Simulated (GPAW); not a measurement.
# AlN (P6_3mc) in GPAW: further runs

Aim: see how the results for AlN move with the level of theory and the settings. Levels: PBEsol+D4, PBE. Tasks: relaxation of cell and atoms, single point.

Everything below comes from runs of GPAW 26.7.0. Logs are shortened: lines on timing, memory, paths and dates and some standing lists are left out, and cuts for length are marked. The log counts tension as positive stress, the text compression.

**What was measured.**

From “Self-assembly of well-separated AlN nanowires directly on sputtered metallic TiN films”, 2019, arxiv:1910.07391, for a bulk crystal of AlN at 10 K: band gap 6.034 eV (an exciton energy, a little under the gap).

The runs below are set against these values where they give the same quantity.

## 1. The crystal as given

The structure is hexagonal, space group P6_3mc (No. 186). Conventional cell: a = 3.113 Å, b = 3.113 Å, c = 4.981 Å, α = 90.00°, β = 90.00°, γ = 120.00°. Al (site symmetry 3m) has 4 N at 1.89 Å as nearest neighbours. Around N (site symmetry 3m) lie 4 Al at 1.89 Å.

## 2. Relaxation of cell and atoms, PBEsol+D4

The input, run.py:

```python
from ase.calculators.mixing import SumCalculator
from ase.filters import FrechetCellFilter
from ase.io import read, write
from ase.optimize import FIRE
from dftd4.ase import DFTD4
from gpaw import GPAW, PW, setup_paths

setup_paths.insert(0, '.')

atoms = read('AlN.cif')

calc = GPAW(mode=PW(800),
            xc='PBEsol',
            kpts={'size': (7, 7, 4), 'gamma': True},
            occupations={'name': 'fermi-dirac', 'width': 0.05},
            nbands=18,
            convergence={'density': 1e-05, 'energy': 1e-05},
            maxiter=150,
            txt='gpaw.txt')
atoms.calc = SumCalculator([calc, DFTD4(method='pbesol')])
opt = FIRE(FrechetCellFilter(atoms), trajectory='relax.traj', logfile='-')
done = opt.run(fmax=0.02, steps=40)
calc.write('gs.gpw')
write('result.traj', atoms)
print('Converged:', done)
print('Cell:', atoms.cell.cellpar().round(4))
print('Volume:', round(atoms.get_volume(), 4))
print(atoms.get_scaled_positions().round(5))
```

The input, AlN.cif:

```cif
data_AlN
_cell_length_a 3.11300000
_cell_length_b 3.11300000
_cell_length_c 4.98100000
_cell_angle_alpha 90.00000000
_cell_angle_beta 90.00000000
_cell_angle_gamma 120.00000000
_space_group_name_H-M_alt 'P1'
_space_group_name_Hall 'P 1'
_space_group_IT_number 1
loop_
_space_group_symop_operation_xyz
'x,y,z'
loop_
_atom_site_label
_atom_site_type_symbol
_atom_site_symmetry_multiplicity
_atom_site_Wyckoff_symbol
_atom_site_fract_x
_atom_site_fract_y
_atom_site_fract_z
_atom_site_occupancy
Al1 Al 1 a 0.6666666667 0.3333333333 0.5000000000 1
Al2 Al 1 a 0.3333333333 0.6666666667 0.0000000000 1
N1 N 1 a 0.6666666667 0.3333333333 0.8800000000 1
N2 N 1 a 0.3333333333 0.6666666667 0.3800000000 1
```

Potentials or basis: PAW data sets generated in the run's folder for this functional, pw.

Started as:

```bash
$ gpaw-setup -f PBEsol Al N
$ OMP_NUM_THREADS=1 python run.py
```

gpaw.txt:

```text
__  _  _
 | _ |_)|_||  |
 |__||  | ||/\| - 26.7.0

Input parameters:
  mode=PW(ecut=800.0),
  convergence={'density': 1e-05, 'energy': 1e-05},
  kpts=MonkhorstPack(size=(7, 7, 4), gamma=True),
  maxiter=150,
  nbands=18,
  occupations=Occupations(name='fermi-dirac', width=0.05),
  xc=XC(name='PBEsol')

Diagonalizing LCAO Hamiltonian
Converting LCAO to pw mode

           N

           Al
        N

        Al

Atoms  # Å, Bohr magnetons
|   | symbol |         x |        y |        z |    initial magnetic moments |
|---|--------|-----------|----------|----------|-----------------------------|
| 0 |     Al |  1.556500 | 0.898646 | 2.490500 | ( 0.0000,  0.0000,  0.0000) |
| 1 |     Al | -0.000000 | 1.797291 | 0.000000 | ( 0.0000,  0.0000,  0.0000) |
| 2 |      N |  1.556500 | 0.898646 | 4.383280 | ( 0.0000,  0.0000,  0.0000) |
| 3 |      N | -0.000000 | 1.797291 | 1.892780 | ( 0.0000,  0.0000,  0.0000) |

Unit cell  # Å
| periodic |         x |        y |        z |  lengths |     angles |
|----------|-----------|----------|----------|----------|------------|
|      yes |  3.113000 | 0.000000 | 0.000000 | 3.113000 |  90.000000 |
|      yes | -1.556500 | 2.695937 | 0.000000 | 3.113000 |  90.000000 |
|      yes |  0.000000 | 0.000000 | 4.981000 | 4.981000 | 120.000000 |

Number of symmetries: 6
Symmetry operations  # r_c * U_cc + t_c -> r_c
|   | kind |            matrix            |
|---|------|------------------------------|
| 0 |  σ   |  1, 1, 0,  0,-1, 0,  0, 0, 1 |
| 1 |  E   |  1, 0, 0,  0, 1, 0,  0, 0, 1 |
| 2 |  C3  |  0, 1, 0, -1,-1, 0,  0, 0, 1 |
| 3 |  σ   |  0,-1, 0, -1, 0, 0,  0, 0, 1 |
| 4 |  σ   | -1, 0, 0,  1, 1, 0,  0, 0, 1 |
| 5 |  C3  | -1,-1, 0,  1, 0, 0,  0, 0, 1 |

BZ-sampling:
  Number of BZ points: 196
  Number of IBZ points: 28
[... 208 lines left out ...]
        Al

Atoms  # Å, Bohr magnetons
|   | symbol |         x |        y |         z |    initial magnetic moments |
|---|--------|-----------|----------|-----------|-----------------------------|
| 0 |     Al |  1.555995 | 0.898354 |  2.488945 | ( 0.0000,  0.0000,  0.0000) |
| 1 |     Al | -0.000000 | 1.796709 | -0.001339 | ( 0.0000,  0.0000,  0.0000) |
| 2 |      N |  1.555995 | 0.898354 |  4.384242 | ( 0.0000,  0.0000,  0.0000) |
| 3 |      N | -0.000000 | 1.796709 |  1.893955 | ( 0.0000,  0.0000,  0.0000) |

Unit cell  # Å
| periodic |         x |         y |        z |  lengths |     angles |
|----------|-----------|-----------|----------|----------|------------|
|      yes |  3.111990 | -0.000000 | 0.000000 | 3.111990 |  90.000000 |
|      yes | -1.555995 |  2.695063 | 0.000000 | 3.111990 |  90.000000 |
|      yes |  0.000000 |  0.000000 | 4.980569 | 4.980569 | 120.000000 |

Number of symmetries: 6
Symmetry operations  # r_c * U_cc + t_c -> r_c
|   | kind |            matrix            |
|---|------|------------------------------|
| 0 |  σ   |  1, 1, 0,  0,-1, 0,  0, 0, 1 |
| 1 |  E   |  1, 0, 0,  0, 1, 0,  0, 0, 1 |
| 2 |  C3  |  0, 1, 0, -1,-1, 0,  0, 0, 1 |
| 3 |  σ   |  0,-1, 0, -1, 0, 0,  0, 0, 1 |
| 4 |  σ   | -1, 0, 0,  1, 1, 0,  0, 0, 1 |
| 5 |  C3  | -1,-1, 0,  1, 0, 0,  0, 0, 1 |

BZ-sampling:
  Number of BZ points: 196
  Number of IBZ points: 28
[... 419 lines left out ...]
Stress tensor  # eV/Ang^3
|         x |         y |         z |
|-----------|-----------|-----------|
| -0.009245 | -0.000000 |  0.000000 |
| -0.000000 | -0.009245 |  0.000000 |
|  0.000000 |  0.000000 | -0.010033 |

Forces  # eV/Ang
|        x |        y |        z |
|----------|----------|----------|
|  0.00000 |  0.00000 | -0.03034 |  # Al   0
| -0.00000 | -0.00000 | -0.03035 |  # Al   1
|  0.00000 | -0.00000 |  0.03031 |  # N    2
| -0.00000 | -0.00000 |  0.03025 |  # N    3

Diagonalizing LCAO Hamiltonian
Converting LCAO to pw mode

           N

           Al
        N

        Al

Atoms  # Å, Bohr magnetons
|   | symbol |         x |        y |         z |    initial magnetic moments |
|---|--------|-----------|----------|-----------|-----------------------------|
| 0 |     Al |  1.553810 | 0.897093 |  2.482594 | ( 0.0000,  0.0000,  0.0000) |
| 1 |     Al | -0.000000 | 1.794186 | -0.006102 | ( 0.0000,  0.0000,  0.0000) |
| 2 |      N |  1.553810 | 0.897093 |  4.386218 | ( 0.0000,  0.0000,  0.0000) |
| 3 |      N | -0.000000 | 1.794186 |  1.897509 | ( 0.0000,  0.0000,  0.0000) |

Unit cell  # Å
| periodic |         x |         y |         z |  lengths |     angles |
|----------|-----------|-----------|-----------|----------|------------|
|      yes |  3.107621 | -0.000000 |  0.000000 | 3.107621 |  90.000000 |
|      yes | -1.553810 |  2.691278 | -0.000000 | 3.107621 |  90.000000 |
|      yes |  0.000000 | -0.000000 |  4.977392 | 4.977392 | 120.000000 |
[... 364 lines left out ...]
xc functional:
  name: PBEsol with 2 nearest neighbor stencil

convergence criteria:
- Maximum integral of absolute [dens]ity change: 1e-05 electrons / valence electron
- Maximum [total energy] change in last 3 cyles: 1e-05 eV / valence electron
- Maximum integral of absolute [eigenst]ate change: 4e-08 eV^2 / valence electron
maximum number of iterations: 150

SCF iterations
|iter     | |      energy | eigst |  dens |
|---------|-|-------------|-------|-------|
|iter:   1| |  -31.247591 | -5.09 |       |
|iter:   2| |  -31.247604 | -7.83c| -3.07 |
|iter:   3| |  -31.247717c| -6.37 | -3.09 |
|iter:   4| |  -31.247722c| -8.22c| -3.76 |
|iter:   5| |  -31.247723c| -7.78c| -4.19 |
|iter:   6| |  -31.247723c| -8.72c| -4.84 |
|iter:   7| |  -31.247723c|-10.00c| -6.04c|

Converged in 7 steps
Energy contributions relative to reference atoms: (reference = -16132.195633)

Energy contributions:
  Kinetic:          36.212277
  Coulomb:         -31.573162
  Zero:              0.158500
  External:          0.000000
  Xc:              -36.045337
  Entropy:           0.000000
  Spinorbit:         0.000000
  ----------------------------
  Free energy:     -31.247723
  Extrapolated:    -31.247723

dipole moment: (-0.000000, -0.000001, 10.132819)  # |e|*Ang

Fermi level: 8.193
Eigenvalues  # (at kpt = [0.000, 0.000, 0.000])
| band index |      eig [eV] | occ [0-2] |
|------------|---------------|-----------|
|          0 |        -9.091 |     2.000 |
|          1 |        -6.894 |     2.000 |
|          2 |         0.021 |     2.000 |
|          3 |         5.222 |     2.000 |
|          4 |         5.222 |     2.000 |
|          5 |         5.880 |     2.000 |
[... 1410 lines left out ...]
Stress tensor  # eV/Ang^3
|         x |         y |         z |
|-----------|-----------|-----------|
| -0.015027 | -0.000002 | -0.000000 |
| -0.000002 | -0.015030 |  0.000000 |
| -0.000000 |  0.000000 | -0.014836 |

Forces  # eV/Ang
|        x |        y |        z |
|----------|----------|----------|
| -0.00003 |  0.00002 | -0.01543 |  # Al   0
|  0.00003 | -0.00002 | -0.01543 |  # Al   1
| -0.00001 |  0.00000 |  0.01572 |  # N    2
|  0.00001 | -0.00000 |  0.01569 |  # N    3

# Writing to gs.gpw (mode='')
```

Run time: 5.5 min. Hardware: 1 thread of Arm Neoverse V1, shared host; peak memory 0.35 GiB.

Results:

```
Free energy                            : -31.9463 eV
Relaxed volume                         : 10.38 Å³/atom
Relaxed cell                           : a = 3.106 Å, b = 3.106 Å, c = 4.971 Å, α = 90.00°, β = 90.00°, γ = 120.00°
Space group after relaxing (to 0.05 Å) : P6_3mc (No. 186)
Energy gained by relaxing              : 0.4 meV/atom
Ionic steps                            : 11
Pressure after relaxing                : -0.2 GPa
Largest force after relaxing           : 0.016 eV/Å
Band gap on the k mesh                 : 4.19 eV, direct
Dispersion energy per atom             : -0.175 eV
```

Forces in eV/Å, atoms in the order of the input:
```
Al   0.000  0.000 -0.016
Al   0.000  0.000 -0.016
N    0.000  0.000  0.016
N    0.000  0.000  0.016
```

The path:
| step | energy change (eV) | largest force (eV/Å) | pressure (GPa) | volume (Å³) |
| --- | --- | --- | --- | --- |
| 1 | 0.0000 | 0.1342 | -1.50 | 41.80 |
| 2 | -0.0008 | 0.0953 | -1.37 | 41.77 |
| 3 | -0.0017 | 0.0305 | -1.09 | 41.71 |
| 4 | -0.0017 | 0.0379 | -0.69 | 41.63 |
| 5 | -0.0017 | 0.0350 | -0.67 | 41.62 |
| 6 | -0.0018 | 0.0295 | -0.63 | 41.62 |
| 7 | -0.0018 | 0.0218 | -0.58 | 41.61 |
| 8 | -0.0018 | 0.0124 | -0.52 | 41.59 |
| 9 | -0.0018 | 0.0022 | -0.44 | 41.58 |
| 10 | -0.0017 | 0.0079 | -0.34 | 41.56 |
| 11 | -0.0017 | 0.0159 | -0.24 | 41.54 |

Final structure:
```
Al N
1.0
     3.10615    0.00000    0.00000
    -1.55307    2.69000    0.00000
     0.00000    0.00000    4.97145
Al N
2 2
Direct
  0.66667 0.33333 0.49911
  0.33333 0.66667 0.99911
  0.66667 0.33333 0.88089
  0.33333 0.66667 0.38089
```

Caveat: the real-space grid changes only in steps as the cell moves.

## 3. Single point, PBE

The input, run.py:

```python
from ase.dft.bandgap import bandgap
from ase.io import read, write
from ase.units import GPa
from gpaw import GPAW, PW

atoms = read('AlN.cif')

calc = GPAW(mode=PW(600),
            xc='PBE',
            kpts={'size': (8, 8, 5), 'gamma': True},
            occupations={'name': 'fermi-dirac', 'width': 0.05},
            nbands=18,
            convergence={'density': 1e-05, 'energy': 1e-05},
            maxiter=80,
            txt='gpaw.txt')
atoms.calc = calc
energy = atoms.get_potential_energy()
forces = atoms.get_forces()
stress = atoms.get_stress()
calc.write('gs.gpw')
write('result.traj', atoms)
print(f'Energy: {energy:.6f} eV')
print('Forces (eV/A):')
print(forces.round(4))
print('Stress (GPa):', (stress / GPa).round(3))
print('Fermi level:', round(calc.get_fermi_level(), 4), 'eV')
print(f'Gap: {bandgap(calc)[0]:.4f} eV, direct: {bandgap(calc, direct=True)[0]:.4f} eV')
```

AlN.cif is that of step 2.

Potentials or basis: GPAW PAW data sets (gpaw-data 1.2.1), pw.

Started as:

```bash
$ OMP_NUM_THREADS=1 python run.py
```

Run time: 21 s. Hardware: 1 thread of Arm Neoverse V1, shared host; peak memory 0.16 GiB.

It converged, with:

- Free energy: -29.3696 eV
- Pressure: -1.6 GPa
- Largest force: 0.133 eV/Å
- Band gap on the k mesh: 4.20 eV, direct

Forces in eV/Å, atoms in the order of the input:
```
Al   0.000  0.000 -0.133
Al   0.000  0.000 -0.133
N    0.000  0.000  0.133
N    0.000  0.000  0.133
```

Stress tensor (GPa, compression positive):
```
-2.13  0.00  0.00
 0.00 -2.13  0.00
 0.00  0.00 -0.58
```

Levels at points of the mesh, in eV from the valence-band top:
```
           k point  band 5  band 6  band 7  band 8  band 9  band 10  band 11  band 12
(0.00, 0.00, 0.00)   -0.83   -0.18   -0.18    0.00    4.20     6.65    10.62    11.15
(0.50, 0.50, 0.00)   -3.34   -2.07   -1.78   -0.66    5.80     5.81     8.19    10.30
```

Caveat: the cutoff is short for stress and forces, so pressures can be off by a GPa or more.

## 4. How close it comes

Step 3. Against the measured gap of AlN, 6.034 eV (an exciton energy, a little under the gap; 10 K; quoted in “Self-assembly of well-separated AlN nanowires directly on sputtered metallic TiN films”, 2019, arxiv:1910.07391), the calculated 4.20 eV is off by -1.84 eV. 2 values of this kind are on record (6.034 to 6.0343 eV); this one was drawn at random. The value is that of PBE, without temperature or zero-point motion. Semilocal functionals fall short of measured gaps as a rule.
